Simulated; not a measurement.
## CdAu₃: do energies and stresses tell the same story?

Computed with DFT PBE, scalar-relativistic, plane waves, PAW.

Settings: cutoff 420 eV, Γ-centred mesh 14×14×14 on the computed 4-atom cell, Gaussian smearing of 0.10 eV; no spin polarisation.

Relaxed cell: I4/mmm, a = 4.206 Å, b = 4.206 Å, c = 8.385 Å, α = 90.00°, β = 90.00°, γ = 90.00°, 4 atoms in the primitive cell. Whether it is the stable form of this composition wasn't checked.

Energies at zero smearing and pressures from the stress tensor, at volumes with shape and atoms relaxed:
```csv
V (Å³/atom),E − E(first) (meV/atom),P (GPa)
16.320,0.00,21.64
16.877,-62.27,14.49
17.433,-102.03,8.64
17.990,-123.46,3.88
18.546,-129.94,-0.01
19.102,-124.20,-3.18
19.659,-108.50,-5.75
20.401,-75.33,-8.42
```

Task: Check P = −dE/dV between neighbouring volumes, and get the bulk modulus from the pressures alone.

Result: With 1 eV/Å³ = 160.2 GPa:
| middle V (Å³/atom) | −ΔE/ΔV (GPa) | mean P (GPa) |
| --- | --- | --- |
| 16.599 | 17.931 | 18.064 |
| 17.155 | 11.451 | 11.565 |
| 17.711 | 6.170 | 6.263 |
| 18.268 | 1.867 | 1.937 |
| 18.824 | -1.652 | -1.593 |
| 19.381 | -4.522 | -4.465 |
| 20.030 | -7.164 | -7.084 |

The two differ by 0.13 GPa at most. The mean of two end pressures misses the average over a step by about ΔV² P″/12, up to 0.12 GPa here; with that taken off 0.02 GPa remains. Around V = 18.546 Å³/atom, the two neighbours give B = −V ΔP/ΔV = 18.546 × 7.06 / 1.113 = 117.7 GPa, against B0 = 116.9 GPa from the Birch–Murnaghan fit of the energies.

Spin–orbit coupling is left out, which can shift energies with elements as heavy as these.

Wall times with 4 atoms in the input, where recorded: PBE fixed-volume relaxation (7 runs), 41 to 57 s each on one thread (processor not recorded); PBE cell relaxation, 47 s on 2 threads of AMD EPYC 9R45 (Zen 5); PBE single point, 91 s on one thread (processor not recorded). Each time covers all that its run computed. Some hosts were shared, so the times are rough. The program was a development build.
